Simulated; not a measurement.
BaH2, one structure, two calculations

Cell: a Materials Project structure (computed, not necessarily an observed phase), atoms as given.

```cif
data_BaH2
_symmetry_space_group_name_H-M 'Pnma'
_symmetry_Int_Tables_number 62
_cell_length_a 6.8428
_cell_length_b 4.1783
_cell_length_c 7.8908
_cell_angle_alpha 90.000
_cell_angle_beta 90.000
_cell_angle_gamma 90.000
loop_
_atom_site_label
_atom_site_type_symbol
_atom_site_symmetry_multiplicity
_atom_site_Wyckoff_symbol
_atom_site_fract_x
_atom_site_fract_y
_atom_site_fract_z
Ba Ba 4 c 0.7605 0.2500 0.3871
H5 H 4 c 0.5282 0.2500 0.6808
H9 H 4 c 0.3549 0.7500 0.9284
```

One atom of each set is listed.

First run. The numbers come from a DFT calculation (PBE, plane waves and PAW, scalar-relativistic, 420 eV cutoff, Γ-centred 4×7×4 k-points, Fermi–Dirac smearing 0.02 eV).

```tsv
site	V_zz (10²¹ V/m²)	η
Ba	5.09	0.88
H5	-0.027	0.34
H9	0.057	0.52
```

Second run. The same atoms and settings, except that spin–orbit coupling is included (fully relativistic PAW files).

Task: What does the second run give?

Result: 

```tsv
site	V_zz	η	change of V_zz
Ba	5.11	0.88	+0.02
H5	-0.027	0.34	0.00
H9	0.057	0.52	0.00
```

No V_zz moves by more than 0.02.

Of two timed runs behind this (inputs of 12 atoms), the shorter took 22 s of wall time and the longer 3.3 min, on one thread of Arm Neoverse V1. Launch command: `dft run input.yaml --threads 1 --pin off --max-ram 2560MiB --backend cpu --events-out ev --progress --plain --runs-dir out`. The hosts were shared, and the program was a development build.
